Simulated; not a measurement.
**Ta₂H, one cell by several methods**

```yaml
crystal:
  lattice:
    - [1.72050, -2.37147, 0.00000]
    - [1.72050, 2.37147, 0.00000]
    - [0.00000, 0.00000, 4.75857]
  atoms:
    - { symbol: Ta, position: [0.00000, 0.50000, 0.26457] }
    - { symbol: Ta, position: [0.50000, 0.00000, 0.73543] }
    - { symbol: H, position: [0.00000, 0.00000, 0.00000] }
```

Atoms are numbered in the order listed.

The cell is the one relaxed in the Materials Project (mp-24082), not relaxed further here; entries there can be hypothetical.

Spin polarisation is left out, and whether a magnetic state lies lower isn't shown here.

No spin–orbit coupling, which matters for the heavy atoms here.

Methods: DFT, r2SCAN, PAW with the program's default frozen-core files, scalar-relativistic; DFT, r2SCAN, all-electron LAPW, scalar-relativistic.

For PAW: a Γ-centred 15×15×9 k mesh, Fermi–Dirac smearing of 0.03 eV, cutoff 500 eV, no spin polarisation; the PAW files were made with PBE, and the program remakes their frozen cores for this functional. LAPW targets a basis error of 1 meV/atom. The runs share mesh, smearing and spin set-up. Plane-wave (PAW) pressures include the program's estimate of the Pulay term.

Stress and pressure are positive in compression.

Levels count from the Fermi level.

PAW results:

| quantity | PAW |
| --- | --- |
| pressure (GPa) | -0.70 |
| stress xx (GPa) | -1.13 |
| stress yy (GPa) | -0.72 |
| stress zz (GPa) | -0.26 |
| force on Ta1, z (eV/Å) | -0.069 |
| highest filled level at Y (eV) | -0.277 |
| lowest empty level at Y (eV) | 3.805 |
| highest filled level at T (eV) | -2.109 |
| lowest empty level at T (eV) | 0.266 |
| highest filled level at Σ0 (eV) | -0.831 |
| lowest empty level at Σ0 (eV) | 2.979 |

(1) What does all-electron LAPW give for the same quantities?

Results:

(1) 
| quantity | LAPW |
| --- | --- |
| pressure (GPa) | -0.73 |
| stress xx (GPa) | -1.16 |
| stress yy (GPa) | -0.75 |
| stress zz (GPa) | -0.28 |
| force on Ta1, z (eV/Å) | -0.066 |
| highest filled level at Y (eV) | -0.272 |
| lowest empty level at Y (eV) | 3.805 |
| highest filled level at T (eV) | -2.107 |
| lowest empty level at T (eV) | 0.264 |
| highest filled level at Σ0 (eV) | -0.827 |
| lowest empty level at Σ0 (eV) | 2.979 |

Of two timed runs behind this (inputs of 3 atoms), the shorter needed 1.8 min of wall time and the longer 9 min, on one thread (processor not recorded). The program was a development build.
